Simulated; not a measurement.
## SnS₂, space group I-42d: a convergence test of the k-point mesh

Program: the Python package of the program (0.2.0).

Script `run_kconv.py`:
```python
"""k-point test for SnS2."""

import dft as az
import pandas as pd


def main() -> None:
    sns2 = (
        az.Lattice.of((-2.96325, 2.96325, 4.91112), (2.96325, -2.96325, 4.91112), (2.96325, 2.96325, -4.91112))
        .atom("Sn", (0.75, 0.25, 0.5))
        .atom("Sn", (0.0, 0.0, 0.0))
        .atom("S", (0.875, 0.88026, 0.50526))
        .atom("S", (0.11974, 0.625, 0.99474))
        .atom("S", (0.375, 0.36974, 0.49474))
        .atom("S", (0.63026, 0.125, 0.00526))
    )

    setup = (
        sns2.calculation()
        .functional("pbesol", dispersion="d3bjatm")
        .pseudopotentials("paw")
        .basis(420)  # cutoff of the orbital basis
        .occupations("Fermi-Dirac", width=0.02)
        .scf(tolerance=1e-10)
    )

    rows = []
    for value in [(2, 2, 2), (4, 4, 4), (6, 6, 6), (8, 8, 8)]:
        rep = setup.kpoints(mesh=value).run(threads=1, backend="cpu").report
        rows.append((value, rep["free_energy_ev"] / len(rep["lattice"]["sites"]), rep["n_iterations"], rep["n_kpoints"]))

    table = pd.DataFrame(rows, columns=["mesh", "F/atom (eV)", "iterations", "k-points"])
    print(table.round(5).to_string(index=False))

    # the last row is the reference
    for row in rows[:-1]:
        shift = 1000 * (row[1] - rows[-1][1])
        print(f"{row[0]}: {shift:+.2f} meV/atom" + ("  (within 1 meV)" if abs(shift) < 1 else ""))


if __name__ == "__main__":
    main()
```

```console
$ python run_kconv.py
     mesh  F/atom (eV)  iterations  k-points
(2, 2, 2)  -2573.69215           9         4
(4, 4, 4)  -2573.70305           9        13
(6, 6, 6)  -2573.70314           9        30
(8, 8, 8)  -2573.70315           9        59
(2, 2, 2): +11.00 meV/atom
(4, 4, 4): +0.10 meV/atom  (within 1 meV)
(6, 6, 6): +0.00 meV/atom  (within 1 meV)
```

From 4×4×4 on it stays within 1 meV an atom of the value at 8×8×8; the first row (2×2×2) is off by 11.0 meV and the last but one by 0.00 meV.

This cell is a computed structure, which may not be the phase found in nature. Shifts are counted from the finest mesh, which is itself no proven limit. Finished in 31 s on 1 thread of Intel(R) Xeon(R) Processor @ 2.30GHz, with other jobs on the host, peak memory 0.74 GiB.
